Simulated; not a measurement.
# Ti: substituted relatives

One table from this session's results is given with a row withheld; the runs are named, their logs left out.

Computed with an electronic-structure code (DFT PBE, scalar-relativistic, plane waves, PAW, unless a step's input says otherwise).

4 further runs of the same task are left out: 4 set aside as unsound or not needed.

## The system as given

The structure is hexagonal, space group P6_3/mmc (No. 194). The conventional cell has a = 2.938 Å, b = 2.938 Å, c = 4.651 Å, α = 90.00°, β = 90.00°, γ = 120.00°. Ti (site symmetry -6m2) is surrounded by 12 Ti at 2.88 to 2.94 Å.

Coordinates:

```cif
data_structure
_symmetry_space_group_name_H-M 'P6_3/mmc'
_symmetry_Int_Tables_number 194
_cell_length_a 2.9385
_cell_length_b 2.9385
_cell_length_c 4.6506
_cell_angle_alpha 90.000
_cell_angle_beta 90.000
_cell_angle_gamma 120.000
_cell_volume 34.78
loop_
_atom_site_label
_atom_site_type_symbol
_atom_site_symmetry_multiplicity
_atom_site_Wyckoff_symbol
_atom_site_fract_x
_atom_site_fract_y
_atom_site_fract_z
_atom_site_occupancy
Ti1 Ti 2 c 0.33333 0.66667 0.25000 1
```

It is the result of an earlier relaxation at this level (volume 17.39 Å³/atom; gap on the mesh: none (metal)).

Set-up of the first run:

input.yaml

```yaml
crystal:
  lattice:
    - [2.7591734492, 0.0, 0.0]
    - [-1.3795867246, 2.3895143005, 0.0]
    - [0.0, 0.0, 4.366884136]
  atoms:
    - { symbol: Ru, position: [0.3333333333, 0.6666666667, 0.25] }
    - { symbol: Ru, position: [0.6666666667, 0.3333333333, 0.75] }
basis:
  ecutwfc: 420
kpoints:
  mp_grid: { grid: [6, 6, 4] }
hamiltonian:
  xc: pbe
scf:
  occupations: { method: gaussian, width: 0.1 }
output:
  forces: true
  stress: true
  eigenvalues: true
```

Started as:

```sh
$ dft run input.yaml --threads 1 --pin off --max-ram 2560MiB --backend cpu --events-out ev --progress --plain --runs-dir out
```

Among the steps run: A first look at the start (Ru); Coarse relaxation (Ru); Full relaxation (Ru).

One of the session's tables, all rows but one given; the rest of the session is left out.

```
   swap  volume (Å³/atom)  a (Å)  b (Å)  c (Å)
   none             17.39  2.938  2.938  4.651
Ti → Si             14.37  2.686  2.686  4.599
Ti → Hf             22.54  3.205  3.205  5.068
Ti → Ge             19.39  2.965  2.965  5.095
Ti → Sn             27.75  3.387  3.387  5.587
Ti → Ru                 ?      ?      ?      ?
```

Q: Estimate the row for Ti → Ru from the others.

As computed: volume (Å³/atom): 13.77; a (Å): 2.720; b (Å): 2.720; c (Å): 4.297. In the column «volume (Å³/atom)» it is the lowest.

Lengths are those of the computed cell. Rows of earlier swaps come from the sessions before.

Cost: 11 timed runs behind this (inputs of 2 atoms) took 0.64 to 65 s of wall time each (median 20 s), on one thread of various Arm Neoverse and Intel Xeon processors. Of these: PBE single point, 0.64 s; PBE cell relaxation (7 runs), 7 to 65 s each. This isn't a like-for-like benchmark. The hosts were shared, so the times are rough. The program was a development build.
